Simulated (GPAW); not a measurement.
# ZrB (Fm-3m) in GPAW: notebook, part 2 of 2

GPAW 26.7.0. The steps go on from the part before.

## (4) Fermi surface, LDA

The input, run.py:

```python
import json
import numpy as np
import spglib
from ase import Atoms
from ase.dft.bandgap import bandgap
from ase.io import read, write
from ase.units import GPa
from gpaw import GPAW, PW

atoms = read('ZrB.cif')
cell, positions, numbers = spglib.find_primitive(
    (atoms.cell[:], atoms.get_scaled_positions(), atoms.numbers), symprec=1e-4)
atoms = Atoms(numbers, cell=cell, scaled_positions=positions, pbc=True)

calc = GPAW(mode=PW(680),
            xc='LDA',
            kpts={'size': (5, 5, 5), 'gamma': True},
            occupations={'name': 'fermi-dirac', 'width': 0.01},
            nbands=17,
            convergence={'density': 1e-05, 'energy': 1e-05},
            maxiter=150,
            txt='gpaw.txt')
atoms.calc = calc
energy = atoms.get_potential_energy()
forces = atoms.get_forces()
stress = atoms.get_stress()
calc.write('gs.gpw')
write('result.traj', atoms)
print(f'Energy: {energy:.6f} eV')
print('Forces (eV/A):')
print(forces.round(4))
print('Stress (GPa):', (stress / GPa).round(3))
print('Fermi level:', round(calc.get_fermi_level(), 4), 'eV')
print(f'Gap: {bandgap(calc)[0]:.4f} eV, direct: {bandgap(calc, direct=True)[0]:.4f} eV')

size = (8, 8, 8)
dense = calc.fixed_density(kpts={'size': size, 'gamma': True}, update_fermi_level=True,
                           convergence={'bands': 'CBM+2.0', 'eigenstates': 1e-7}, txt='dense.txt')
ef = dense.get_fermi_level()
index = np.round(dense.get_bz_k_points() * size).astype(int) % size
recip = 2 * np.pi * atoms.cell.reciprocal()
sheets = []
for s, e_kn in enumerate(dense.eigenvalues()):
    for n in range(e_kn.shape[1] - 2):
        if e_kn[:, n].min() < ef < e_kn[:, n].max():
            e = np.empty(size)
            e[tuple(index.T)] = e_kn[dense.get_bz_to_ibz_map(), n] - ef
            de = np.array([(np.roll(e, -1, c) - np.roll(e, 1, c)) * size[c] / 2 for c in range(3)])
            v = np.linalg.norm(np.einsum('vc,cxyz->vxyz', np.linalg.inv(recip), de), axis=0)
            w = np.exp(-(e / 0.1)**2) / (0.1 * np.pi**0.5)
            sheets.append({'spin': s, 'band': n, 'filled': (e < 0).mean(), 'dos': w.mean(), 'bottom': e.min(), 'top': e.max(),
                           'velocity': (w * v).sum() / w.sum() * 1.519267e5, 'slice': e[:, :, 0].round(3).tolist()})
            print(f'spin {s} band {n}: filled share {sheets[-1]["filled"]:.3f}, from {e.min():.3f} to {e.max():.3f} eV,',
                  f'{w.mean():.3f} states/eV, mean velocity {sheets[-1]["velocity"]:.3e} m/s')
print('Fermi level on the dense mesh:', round(ef, 4), 'eV,', len(sheets), 'sheets')
json.dump({'ef': ef, 'sheets': sheets}, open('fermi.json', 'w'))
```

The input, ZrB.cif:

```cif
data_ZrB
_cell_length_a 4.65000000
_cell_length_b 4.65000000
_cell_length_c 4.65000000
_cell_angle_alpha 90.00000000
_cell_angle_beta 90.00000000
_cell_angle_gamma 90.00000000
_space_group_name_H-M_alt 'Fm-3m'
_space_group_name_Hall '-F 4 2 3'
_space_group_IT_number 225
loop_
_space_group_symop_operation_xyz
'x,y,z'
'-x,-y,-z'
'-y,x,z'
'y,-x,-z'
'-x,-y,z'
'x,y,-z'
'y,-x,z'
'-y,x,-z'
'x,-y,-z'
'-x,y,z'
'-y,-x,-z'
'y,x,z'
'-x,y,-z'
'x,-y,z'
'y,x,-z'
'-y,-x,z'
'z,x,y'
'-z,-x,-y'
'z,-y,x'
'-z,y,-x'
'z,-x,-y'
'-z,x,y'
'z,y,-x'
'-z,-y,x'
'-z,x,-y'
'z,-x,y'
'-z,-y,-x'
'z,y,x'
'-z,-x,y'
'z,x,-y'
'-z,y,x'
'z,-y,-x'
'y,z,x'
'-y,-z,-x'
'x,z,-y'
'-x,-z,y'
'-y,z,-x'
'y,-z,x'
'-x,z,y'
'x,-z,-y'
'-y,-z,x'
'y,z,-x'
'-x,-z,-y'
'x,z,y'
'y,-z,-x'
'-y,z,x'
'x,-z,y'
'-x,z,-y'
'x,y+1/2,z+1/2'
'-x,-y+1/2,-z+1/2'
'-y,x+1/2,z+1/2'
'y,-x+1/2,-z+1/2'
[... 63 lines left out ...]
'-z+1/2,y,-x+1/2'
'z+1/2,-x,-y+1/2'
'-z+1/2,x,y+1/2'
'z+1/2,y,-x+1/2'
'-z+1/2,-y,x+1/2'
'-z+1/2,x,-y+1/2'
'z+1/2,-x,y+1/2'
'-z+1/2,-y,-x+1/2'
'z+1/2,y,x+1/2'
'-z+1/2,-x,y+1/2'
'z+1/2,x,-y+1/2'
'-z+1/2,y,x+1/2'
'z+1/2,-y,-x+1/2'
'y+1/2,z,x+1/2'
'-y+1/2,-z,-x+1/2'
'x+1/2,z,-y+1/2'
'-x+1/2,-z,y+1/2'
'-y+1/2,z,-x+1/2'
'y+1/2,-z,x+1/2'
'-x+1/2,z,y+1/2'
'x+1/2,-z,-y+1/2'
'-y+1/2,-z,x+1/2'
'y+1/2,z,-x+1/2'
'-x+1/2,-z,-y+1/2'
'x+1/2,z,y+1/2'
'y+1/2,-z,-x+1/2'
'-y+1/2,z,x+1/2'
'x+1/2,-z,y+1/2'
'-x+1/2,z,-y+1/2'
'x+1/2,y+1/2,z'
'-x+1/2,-y+1/2,-z'
'-y+1/2,x+1/2,z'
'y+1/2,-x+1/2,-z'
'-x+1/2,-y+1/2,z'
'x+1/2,y+1/2,-z'
'y+1/2,-x+1/2,z'
'-y+1/2,x+1/2,-z'
'x+1/2,-y+1/2,-z'
'-x+1/2,y+1/2,z'
'-y+1/2,-x+1/2,-z'
'y+1/2,x+1/2,z'
'-x+1/2,y+1/2,-z'
'x+1/2,-y+1/2,z'
'y+1/2,x+1/2,-z'
'-y+1/2,-x+1/2,z'
'z+1/2,x+1/2,y'
'-z+1/2,-x+1/2,-y'
'z+1/2,-y+1/2,x'
'-z+1/2,y+1/2,-x'
'z+1/2,-x+1/2,-y'
'-z+1/2,x+1/2,y'
'z+1/2,y+1/2,-x'
'-z+1/2,-y+1/2,x'
'-z+1/2,x+1/2,-y'
'z+1/2,-x+1/2,y'
'-z+1/2,-y+1/2,-x'
'z+1/2,y+1/2,x'
'-z+1/2,-x+1/2,y'
'z+1/2,x+1/2,-y'
'-z+1/2,y+1/2,x'
'z+1/2,-y+1/2,-x'
'y+1/2,z+1/2,x'
'-y+1/2,-z+1/2,-x'
'x+1/2,z+1/2,-y'
'-x+1/2,-z+1/2,y'
'-y+1/2,z+1/2,-x'
'y+1/2,-z+1/2,x'
'-x+1/2,z+1/2,y'
'x+1/2,-z+1/2,-y'
'-y+1/2,-z+1/2,x'
'y+1/2,z+1/2,-x'
'-x+1/2,-z+1/2,-y'
'x+1/2,z+1/2,y'
'y+1/2,-z+1/2,-x'
'-y+1/2,z+1/2,x'
'x+1/2,-z+1/2,y'
'-x+1/2,z+1/2,-y'
loop_
_atom_site_label
_atom_site_type_symbol
_atom_site_symmetry_multiplicity
_atom_site_Wyckoff_symbol
_atom_site_fract_x
_atom_site_fract_y
_atom_site_fract_z
_atom_site_occupancy
Zr1 Zr 4 a 0.0000000000 0.0000000000 0.0000000000 1
B1 B 4 b 0.5000000000 0.0000000000 0.0000000000 1
```

Potentials or basis: the program's PAW data sets (release 1.2.1) made for this functional, pw.

Started as:

```
$ OMP_NUM_THREADS=1 python run.py
```

gpaw.txt:

```text
__  _  _
 | _ |_)|_||  |
 |__||  | ||/\| - 26.7.0

Input parameters:
  mode=PW(ecut=680.0),
  convergence={'density': 1e-05, 'energy': 1e-05},
  kpts=MonkhorstPack(size=(5, 5, 5), gamma=True),
  maxiter=150,
  nbands=17,
  occupations=Occupations(name='fermi-dirac', width=0.01),
  xc=XC(name='LDA')

Diagonalizing LCAO Hamiltonian
Converting LCAO to pw mode

               B

       Zr

Atoms  # Å, Bohr magnetons
|   | symbol |        x |        y |        z |    initial magnetic moments |
|---|--------|----------|----------|----------|-----------------------------|
| 0 |     Zr | 0.000000 | 0.000000 | 0.000000 | ( 0.0000,  0.0000,  0.0000) |
| 1 |      B | 2.325000 | 2.325000 | 2.325000 | ( 0.0000,  0.0000,  0.0000) |

Unit cell  # Å
| periodic |        x |        y |        z |  lengths |    angles |
|----------|----------|----------|----------|----------|-----------|
|      yes | 0.000000 | 2.325000 | 2.325000 | 3.288047 | 60.000000 |
[... 201 lines left out ...]
  Kinetic:          26.448383
  Coulomb:         -23.426020
  Zero:              0.403018
  External:          0.000000
  Xc:              -19.662797
  Entropy:          -0.002632
  Spinorbit:         0.000000
  ----------------------------
  Free energy:     -16.240048
  Extrapolated:    -16.238733

dipole moment: (-16.950284, -16.950284, -16.950284)  # |e|*Ang

Fermi level: 10.028
Eigenvalues  # (at kpt = [0.000, 0.000, 0.000])
| band index |      eig [eV] | occ [0-2] |
|------------|---------------|-----------|
|          0 |       -36.833 |     2.000 |
|          1 |       -14.629 |     2.000 |
|          2 |       -14.629 |     2.000 |
|          3 |       -14.629 |     2.000 |
|          4 |         1.609 |     2.000 |
|          5 |        11.704 |     0.000 |
|          6 |        11.704 |     0.000 |
|          7 |        11.704 |     0.000 |
|          8 |        13.522 |     0.000 |
|          9 |        13.522 |     0.000 |
|         10 |        13.646 |     0.000 |
|         11 |        13.646 |     0.000 |
|         12 |        13.646 |     0.000 |
|        ... |               |           |
|         16 |        33.717 |     0.000 |

No gap
No difference between direct/indirect transitions

Forces  # eV/Ang
|       x |        y |       z |
|---------|----------|---------|
| 0.00000 |  0.00000 | 0.00000 |  # Zr   0
| 0.00000 | -0.00000 | 0.00000 |  # B    1

Stress tensor  # eV/Ang^3
|         x |         y |         z |
|-----------|-----------|-----------|
| -0.158375 |  0.000000 |  0.000000 |
|  0.000000 | -0.158375 | -0.000000 |
|  0.000000 | -0.000000 | -0.158375 |

# Writing to gs.gpw (mode='')
```

Results:

* Free energy: -16.2400 eV
* Pressure: 25.4 GPa
* Band gap on the k mesh: none (metal or under the smearing width)

Caveat: the k mesh is coarse (spacing up to 0.47 Å⁻¹), so the values aren't converged; the cutoff is short for stress and forces, so pressures can be off by a GPa or more; so large a pressure means that the cell lies far from this level's equilibrium, or that cutoff or potentials fall short.

## (5) Hybrid scf, r2SCANh

The input, run.py:

```python
import numpy as np
from ase.dft.bandgap import bandgap
from ase.io import read, write
from gpaw import GPAW, PW
from gpaw.xc import parametrizedxc

class ScaledMGGA(parametrizedxc.ParametrizedKernel):
    """Weighted sum of Libxc meta-GGA parts, named like '0.75_MGGA_X_..+1.0_MGGA_C_..'."""
    def __init__(self, name):
        super().__init__(name)
        self.type = 'MGGA'

    def calculate(self, e_g, n_sg, dedn_sg, sigma_xg, dedsigma_xg, tau_sg, dedtau_sg):
        e_g[:] = dedsigma_xg[:] = dedtau_sg[:] = 0.0
        for kernel, c in zip(self.kernels, self.coefs):
            e, v, s, t = [np.zeros_like(x) for x in [e_g, dedn_sg, dedsigma_xg, dedtau_sg]]
            kernel.calculate(e, n_sg, v, sigma_xg, s, tau_sg, t)
            e_g += c * e
            dedn_sg += c * v
            dedsigma_xg += c * s
            dedtau_sg += c * t

parametrizedxc.ParametrizedKernel = ScaledMGGA

atoms = read('POSCAR')

calc = GPAW(mode=PW(650),
            xc={'name': '0.900_MGGA_X_R2SCAN+1.0_MGGA_C_R2SCAN', 'fraction': 0.1, 'omega': 0.0, 'backend': 'pw'},
            kpts={'size': (3, 3, 3), 'gamma': True},
            occupations={'name': 'fermi-dirac', 'width': 0.05},
            nbands=17,
            convergence={'density': 0.0001},
            maxiter=40,
            txt='gpaw.txt')
atoms.calc = calc
energy = atoms.get_potential_energy()
calc.write('gs.gpw')
write('result.traj', atoms)
print(f'Energy: {energy:.6f} eV')
print('Fermi level:', round(calc.get_fermi_level(), 4), 'eV')
print(f'Gap: {bandgap(calc)[0]:.4f} eV, direct: {bandgap(calc, direct=True)[0]:.4f} eV')
```

The input, POSCAR:

```
ZrB
1.0
    0.0000000000      2.3250000000      2.3250000000
    2.3250000000      0.0000000000      2.3250000000
    2.3250000000      2.3250000000      0.0000000000
Zr B
1 1
Direct
    0.0000000000      0.0000000000      0.0000000000
    0.5000000000      0.5000000000      0.5000000000
```

Potentials or basis: GPAW PAW data sets (gpaw-data 1.2.1), pw.

Started as:

```
$ OMP_NUM_THREADS=1 python run.py
```

gpaw.txt:

```text
__  _  _
 | _ |_)|_||  |
 |__||  | ||/\| - 26.7.0

Input parameters:
  mode=PW(ecut=650.0),
  convergence={'density': 0.0001},
  kpts=MonkhorstPack(size=(3, 3, 3), gamma=True),
  maxiter=40,
  nbands=17,
  occupations=Occupations(name='fermi-dirac', width=0.05),
  xc=XC(name='0.900_MGGA_X_R2SCAN+1.0_MGGA_C_R2SCAN', fraction=0.1, omega=0.0, backend='pw')

Diagonalizing LCAO Hamiltonian
Converting LCAO to pw mode

               B

       Zr

Atoms  # Å, Bohr magnetons
|   | symbol |        x |        y |        z |    initial magnetic moments |
|---|--------|----------|----------|----------|-----------------------------|
| 0 |     Zr | 0.000000 | 0.000000 | 0.000000 | ( 0.0000,  0.0000,  0.0000) |
| 1 |      B | 2.325000 | 2.325000 | 2.325000 | ( 0.0000,  0.0000,  0.0000) |

Unit cell  # Å
| periodic |        x |        y |        z |  lengths |    angles |
|----------|----------|----------|----------|----------|-----------|
|      yes | 0.000000 | 2.325000 | 2.325000 | 3.288047 | 60.000000 |
[... 191 lines left out ...]
|iter:   8| |  -26.230264c| -4.52 | -2.88 |
|iter:   9| |  -26.230250c| -6.53 | -4.00 |
|iter:  10| |  -26.230251c| -7.16 | -4.37c|
|iter:  11| |  -26.230251c| -8.66c| -4.82c|

Converged in 11 steps
Energy contributions relative to reference atoms: (reference = -98563.060802)

Energy contributions:
  Kinetic:          21.726354
  Coulomb:         -18.656236
  Zero:              0.464786
  External:          0.000000
  Xc:              287.052520
  Entropy:          -0.014836
  Spinorbit:         0.000000
  Hybrid_Xc_Cc:      -293.781033
  Hybrid_Xc_Vc:        -5.755068
  Hybrid_Xc_Vv:       -17.274155
  ----------------------------
  Free energy:     -26.237669
  Extrapolated:    -26.230251

dipole moment: (-16.962497, -16.962497, -16.962497)  # |e|*Ang

Fermi level: 9.690
Eigenvalues  # (at kpt = [0.000, 0.000, 0.000])
| band index |      eig [eV] | occ [0-2] |
|------------|---------------|-----------|
|          0 |       -39.722 |     2.000 |
|          1 |       -16.290 |     2.000 |
|          2 |       -16.290 |     2.000 |
|          3 |       -16.290 |     2.000 |
|          4 |         0.586 |     2.000 |
|          5 |        12.607 |     0.000 |
|          6 |        12.607 |     0.000 |
|          7 |        12.607 |     0.000 |
|          8 |        14.161 |     0.000 |
|          9 |        14.161 |     0.000 |
|         10 |        14.534 |     0.000 |
|         11 |        14.534 |     0.000 |
|         12 |        14.534 |     0.000 |
|        ... |               |           |
|         16 |        35.309 |     0.000 |

No gap
No difference between direct/indirect transitions
# Writing to gs.gpw (mode='')
```

stdout:

```text
Energy: -26.230251 eV
Fermi level: 9.6901 eV
Gap: 0.0000 eV, direct: 0.0000 eV
```

What came out:

| Item | Value |
| --- | --- |
| Free energy | -26.2377 eV |
| Band gap on the k mesh | none (metal or under the smearing width) |

Caveat: the k mesh is coarse (spacing up to 0.78 Å⁻¹), so the values aren't converged, least of all with exact exchange; exact exchange converges slowly with the k mesh, and this mesh is small; the scaled meta-GGA exchange is a class typed in the script; the PAW data sets were made with another functional, which shifts forces and pressure a little.
